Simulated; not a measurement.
An input and the part of its output that reports the observables at the nuclei.

The cell is a Materials Project structure (computed, not necessarily an observed phase), taken as it stands.

```yaml
crystal:
  lattice:
    - [11.43488, 0.0, 0.0]
    - [0.0, 8.447254, 0.0]
    - [0.0, 0.0, 5.049294]
  atoms:
    - { symbol: Li, position: [0.380185, 0.707622, 0.101212] }
    - { symbol: Li, position: [0.119815, 0.207622, 0.601212] }
    - { symbol: Li, position: [0.619815, 0.292378, 0.601212] }
    - { symbol: Li, position: [0.880185, 0.792378, 0.101212] }
    - { symbol: Al, position: [0.647484, 0.644801, 0.729958] }
    - { symbol: Al, position: [0.852516, 0.144801, 0.229958] }
    - { symbol: Al, position: [0.147484, 0.855199, 0.729958] }
    - { symbol: Al, position: [0.352516, 0.355199, 0.229958] }
    - { symbol: Si, position: [0.728854, 0.468838, 0.199188] }
    - { symbol: Si, position: [0.771146, 0.968838, 0.699188] }
    - { symbol: Si, position: [0.271146, 0.531162, 0.699188] }
    - { symbol: Si, position: [0.228854, 0.031162, 0.199188] }
    - { symbol: H, position: [0.401059, 0.981372, 0.004243] }
    - { symbol: H, position: [0.098941, 0.481372, 0.504243] }
    - { symbol: H, position: [0.598941, 0.018628, 0.504243] }
    - { symbol: H, position: [0.476193, 0.154635, 0.306995] }
    - { symbol: H, position: [0.523807, 0.845365, 0.806995] }
    - { symbol: H, position: [0.023807, 0.654635, 0.806995] }
    - { symbol: H, position: [0.901059, 0.518628, 0.004243] }
    - { symbol: H, position: [0.976193, 0.345365, 0.306995] }
    - { symbol: O, position: [0.326704, 0.534184, 0.401604] }
    - { symbol: O, position: [0.173296, 0.034184, 0.901604] }
    - { symbol: O, position: [0.986917, 0.231753, 0.330562] }
    - { symbol: O, position: [0.366281, 0.949924, 0.17221] }
    - { symbol: O, position: [0.84252, 0.081534, 0.899914] }
    - { symbol: O, position: [0.34252, 0.418466, 0.899914] }
    - { symbol: O, position: [0.254258, 0.709899, 0.813411] }
    - { symbol: O, position: [0.754258, 0.790101, 0.813411] }
    - { symbol: O, position: [0.65748, 0.581534, 0.399914] }
    - { symbol: O, position: [0.15748, 0.918466, 0.399914] }
    - { symbol: O, position: [0.013083, 0.768247, 0.830562] }
    - { symbol: O, position: [0.486917, 0.268247, 0.330562] }
    - { symbol: O, position: [0.513083, 0.731753, 0.830562] }
    - { symbol: O, position: [0.245742, 0.209899, 0.313411] }
    - { symbol: O, position: [0.673296, 0.465816, 0.901604] }
    - { symbol: O, position: [0.866281, 0.550076, 0.17221] }
    - { symbol: O, position: [0.633719, 0.050076, 0.67221] }
    - { symbol: O, position: [0.745742, 0.290101, 0.313411] }
    - { symbol: O, position: [0.826704, 0.965816, 0.401604] }
    - { symbol: O, position: [0.133719, 0.449924, 0.67221] }
kpoints:
  mp_grid: { grid: [2, 3, 5] }
scf:
  occupations: { method: fermi_dirac, width: 0.02 }
hamiltonian:
  xc: pbe
  pseudopotentials: { kind: paw }
output:
  forces: true
  stress: true
  populations: true
  efg:
    quadrupole_moments_barn: { Li: -0.0401, Al: 0.1466, H: 0.00285783, O: -0.02558 }
    contact_densities: true
```

```sh
dft run input.yaml --threads 1 --pin off --max-ram 2560MiB --backend cpu --events-out ev --progress --plain --runs-dir out
```

Of the output, the block on the nuclei alone is shown; the set-up, the SCF iterations, energies, forces and stress are cut. One atom of each set with nearly equal values is shown.

```
--- PAW observables at the nuclei: V_zz in 10²¹ V/m², potentials from the cell's mean, atoms counted from 1 ---
  atom   1  Li V_zz =    -0.116024   η = 0.5639   by run symmetry: allowed   C_q = +0.1125 MHz
            electrostatic potential = -165.336383 V   contact ρ = 94.373685 e/Å³
  atom   5  Al V_zz =    -1.865590   η = 0.2723   by run symmetry: allowed   C_q = -6.6131 MHz
            electrostatic potential = -1224.391589 V   contact ρ = 10079.976571 e/Å³
  atom   9  Si V_zz =    +3.244228   η = 0.1258   by run symmetry: allowed
            electrostatic potential = -1353.215193 V   contact ρ = 12802.584297 e/Å³
  atom  13  H  V_zz =    +4.213186   η = 0.0598   by run symmetry: allowed   C_q = +0.2911 MHz
            electrostatic potential = -34.151995 V   contact ρ = 3.044967 e/Å³
  atom  16  H  V_zz =    +4.160796   η = 0.0842   by run symmetry: allowed   C_q = +0.2875 MHz
            electrostatic potential = -35.271238 V   contact ρ = 3.060378 e/Å³
  atom  21  O  V_zz =    +5.503532   η = 0.7549   by run symmetry: allowed   C_q = -3.4041 MHz
            electrostatic potential = -617.565070 V   contact ρ = 2154.877927 e/Å³
  atom  23  O  V_zz =   +13.039771   η = 0.5329   by run symmetry: allowed   C_q = -8.0654 MHz
            electrostatic potential = -617.524125 V   contact ρ = 2155.129216 e/Å³
  atom  24  O  V_zz =   +12.917369   η = 0.6199   by run symmetry: allowed   C_q = -7.9897 MHz
            electrostatic potential = -616.312309 V   contact ρ = 2155.467335 e/Å³
  atom  25  O  V_zz =    +7.239556   η = 0.0152   by run symmetry: allowed   C_q = -4.4778 MHz
            electrostatic potential = -617.680111 V   contact ρ = 2154.368789 e/Å³
  atom  27  O  V_zz =    +6.436565   η = 0.7650   by run symmetry: allowed   C_q = -3.9812 MHz
            electrostatic potential = -617.611744 V   contact ρ = 2154.575075 e/Å³
```

Hardware: 1 thread of Arm Neoverse V2 (aarch64; 8 cores open to the job, memory cap 2.5 GiB, no GPU), a shared host with a load of 0.6 a core. Wall time 2 min, CPU time 2 min, peak memory 0.99 GiB.

With these PAW files V_zz is typically within 2 to 3 % of all-electron values, but misses above 10 % occur on Li.
